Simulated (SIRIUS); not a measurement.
## NbB2 under changes of volume

One of the cells (9.271 Å³/atom); the others are scaled copies at fixed shape and fractional positions:

```
CELL_PARAMETERS angstrom
3.10644 0.00000 0.00000
-1.55322 2.69025 0.00000
0.00000 0.00000 3.32789
ATOMIC_POSITIONS crystal
Nb 0.00000 0.00000 0.00000
B 0.66667 0.33333 0.50000
B 0.33333 0.66667 0.50000
```

```yaml
Program: SIRIUS 7.10.0
Functional: PBEsol
Potentials_or_basis: PseudoDojo 0.4.1 PBEsol standard (scalar relativistic)
Cutoff: 1127 eV
Density_cutoff: 4507 eV
k_mesh: 10 × 10 × 8
Occupations: fermi-dirac, width 0.05 eV
Spin: no spin polarisation
```

| volume (Å³/atom) | energy over the lowest point (meV/atom) | pressure (GPa) |
| --- | --- | --- |
| 8.543 | 35.70 | 22.4 |
| 8.725 | 14.85 | 14.5 |
| 8.907 | ? | ? |
| 9.271 | 0.00 | -4.8 |
| 9.452 | 8.52 | -10.1 |
| 9.634 | 22.74 | -14.9 |

Q: What does the run at 8.907 Å³/atom give?

A: Energy over the lowest point 2.47 meV/atom; pressure 7.4 GPa.

Worked out: A Birch-Murnaghan fit of order 3 (a polynomial in V^(-2/3)) to the other rows has its minimum at 9.12 Å³/atom with B0 = V·E''(V) = 302 GPa and B' = 3.9 at fixed shape and positions, which overstates the stiffness. It gives 2.47 meV/atom at 8.907 Å³/atom, against the run's 2.47, and -dE/dV = 7.4 GPa, against 7.4.

Energies are extrapolated to zero smearing.

Run times: 6 timed runs behind this (PBEsol single point; inputs of 3 atoms) needed 45 to 55 s of wall time each (median 50 s), on one thread of Arm Neoverse V2. The hosts were shared with other jobs.
